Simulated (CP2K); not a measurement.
PbO (Litharge):

```xyz
4
Lattice="3.9900 0.0000 0.0000 0.0000 3.9900 0.0000 0.0000 0.0000 5.0100" Properties=species:S:1:pos:R:3 pbc="T T T"
Pb    1.9950    0.0000    3.8076
Pb    0.0000    1.9950    1.2024
O     1.9950    1.9950    0.0000
O     0.0000    0.0000    0.0000
```

Base run:

| Item | Value |
| --- | --- |
| Program | CP2K 2026.2 |
| Functional | PBE |
| Potentials or basis | GTH_SOC_POTENTIALS Pb GTH-PBE-q4, O GTH-PBE-q6; DZVP-MOLOPT-SR-GTH basis |
| Density cutoff | 8163 eV |
| k mesh | 7 × 7 × 6 |
| Occupations | fermi-dirac, width 0.05 eV |
| Spin | spin-orbit coupling, no magnetisation |

Its results: pressure 3.7 GPa; largest force 0.019 eV/Å.

Problem. The run is repeated on the same cell with these changes: functional from PBE to PBEsol. What comes out?

Solution. Pressure 2.2 GPa; largest force 0.020 eV/Å.

PBEsol binds more tightly than PBE, so the same cell stands under less pressure.

Caveats: the basis of atomic orbitals isn't converged, which shifts pressures, moduli and gaps; the potentials were made for another functional, which shifts forces and pressure (some runs).

Wall-clock times with 4 atoms in the input: PBE band structure with spin-orbit coupling, 16 s; PBEsol band structure with spin-orbit coupling, 16 s. They ran on 4 MPI ranks of Arm Neoverse V1. Each time covers all that its run computed. The hosts were shared, so the times are rough.
